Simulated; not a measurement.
Crystal: VO2.

```
V O
1.0
     2.93298    0.00000    0.00000
     1.13605    7.27144    0.00000
     1.28528   -0.00142    7.30289
V O
4 8
Direct
  0.33290 0.81887 0.48142
  0.82639 0.51852 0.81947
  0.17361 0.48148 0.18053
  0.66710 0.18113 0.51858
  0.21481 0.63417 0.94617
  0.82400 0.94611 0.36633
  0.78519 0.36583 0.05383
  0.17600 0.05389 0.63367
  0.13002 0.29622 0.38050
  0.51860 0.62102 0.29371
  0.48140 0.37898 0.70629
  0.86998 0.70378 0.61950
```

The cell comes from a database or a generator and needn't be the stable form of this composition.

```yaml
Program: an electronic-structure code
Task: relaxation of cell and atoms
Functional: PBEsol
Dispersion: D3(BJ)
Potentials_or_basis: built-in PAW
Cutoff: "420 eV (not typed: the program's choice for these potentials)"
k_mesh: 9 × 4 × 4
Occupations: fermi-dirac, width 0.05 eV
Spin: collinear spin, ferromagnetic start
Starting_moments: "[2.0, 2.0, 2.0, 2.0, 0.0, 0.0, 0.0, 0.0, 0.0, 0.0, 0.0, 0.0] μB"
```

At the start: volume 12.98 Å³/atom.

Q: Where does the relaxation end?

A: It ends after 11 steps and the volume is 11.43 Å³/atom (-11.9 %); space group I4/m (No. 87, to 0.05 Å); moment 4.00 μB per cell.

The path:
```tsv
step	energy change (eV)	largest force (eV/Å)	volume (Å³)
1	0.0000	0.9684	155.75
2	-0.7962	0.7131	145.08
3	-1.1050	0.4709	135.14
4	-1.1049	1.1170	138.12
5	-1.2373	0.1288	137.79
6	-1.2482	0.0745	137.77
7	-1.2490	0.0072	137.81
8	-1.2081	0.0084	137.81
9	-1.2123	0.0150	137.16
10	-1.2124	0.0022	137.16
11	-1.2093	0.0022	137.16
```

Final structure:
```
V O
1.0
     2.79759    0.06320    0.03459
     1.24030    7.03030    0.01788
     1.31205    0.03083    7.01806
V O
4 8
Direct
  0.36151 0.81736 0.45957
  0.82115 0.54035 0.81734
  0.17885 0.45965 0.18266
  0.63849 0.18264 0.54043
  0.19797 0.64569 0.95840
  0.84357 0.95853 0.35430
  0.80203 0.35431 0.04160
  0.15643 0.04147 0.64570
  0.16181 0.29394 0.38245
  0.54428 0.61768 0.29382
  0.45572 0.38232 0.70618
  0.83819 0.70606 0.61755
```

Caveat: the plane-wave basis is chosen anew once the cell has moved, so the energies of steps on either side of that aren't comparable; the pressure holds a Pulay correction of +0.8 GPa for the finite cutoff; the PAW data sets come from PBE, with cores solved anew for the run's functional, which leaves a small shift of forces and pressure.

Timing: the PBEsol+D3(BJ) cell relaxation behind this (12 atoms in its input) needed 11 min (wall time) on 4 threads of Intel Xeon at 2.5 GHz (Skylake/Cascade Lake), with a peak memory of 1.4 GiB. The command was `dft run input.yaml --threads 4 --pin off --max-ram 11264MiB --backend cpu --events-out ev --progress --plain --runs-dir out`. The host was shared, and the program was a development build.
